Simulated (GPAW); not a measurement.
The system is FeClO.

```
Fe Cl O
1.0
     3.30000    0.00000    0.00000
     0.00000    3.75000    0.00000
     0.00000    0.00000    7.65000
Fe Cl O
2 2 2
Direct
  0.50000 0.00000 0.90300
  0.00000 0.50000 0.09700
  0.00000 0.00000 0.69500
  0.50000 0.50000 0.30500
  0.00000 0.00000 0.08300
  0.50000 0.50000 0.91700
```

Base run:

| Property | Result |
| --- | --- |
| Program | GPAW 26.7.0 |
| Functional | PBEsol |
| Potentials or basis | PAW data sets generated in the run's folder for this functional |
| Cutoff | 600 eV |
| Basis | pw |
| k mesh | 6 × 5 × 3 |
| Occupations | fermi-dirac, width 0.05 eV |
| Spin | collinear spin, ferromagnetic start |
| Starting moments | [4.0, 4.0, 0.0, 0.0, 0.0, 0.0] μB |

Its results: band gap on the k mesh none (metal or under the smearing width); pressure 1.3 GPa; net moment 7.62 μB per cell; site moments Fe +3.20; Cl +0.11; O +0.19 μB; largest force 0.784 eV/Å.

Question: The run is repeated on the same cell with these changes: functional from PBEsol to LDA; potentials or basis from PAW data sets generated in the run's folder for this functional to the program's PAW data sets (release 1.2.1) made for this functional. What comes out?

Answer: Band gap on the k mesh none (metal or under the smearing width); pressure -6.6 GPa; net moment 6.72 μB per cell; site moments Fe +2.87; Cl +0.08; O +0.15 μB; largest force 1.028 eV/Å.

Caveats: the cutoff is short for stress and forces, so pressures can be off by a GPa or more; semilocal functionals often make such compounds metallic where correlation or magnetic order opens a gap, which also shifts bond lengths; only a ferromagnetic start was run, and an antiferromagnetic order may lie lower in energy; this functional lacks dispersion, which binds the layers, so the pressure and a relaxed spacing across them are unreliable (some runs).

Not every run made on this cell is shown here.

Wall time of the runs with 6 atoms in the input: PBEsol single point, 2.6 min; LDA single point, 2.8 min. They ran on one thread of Arm Neoverse V2. This isn't a like-for-like benchmark. The hosts were shared with other jobs, which can slow a run.
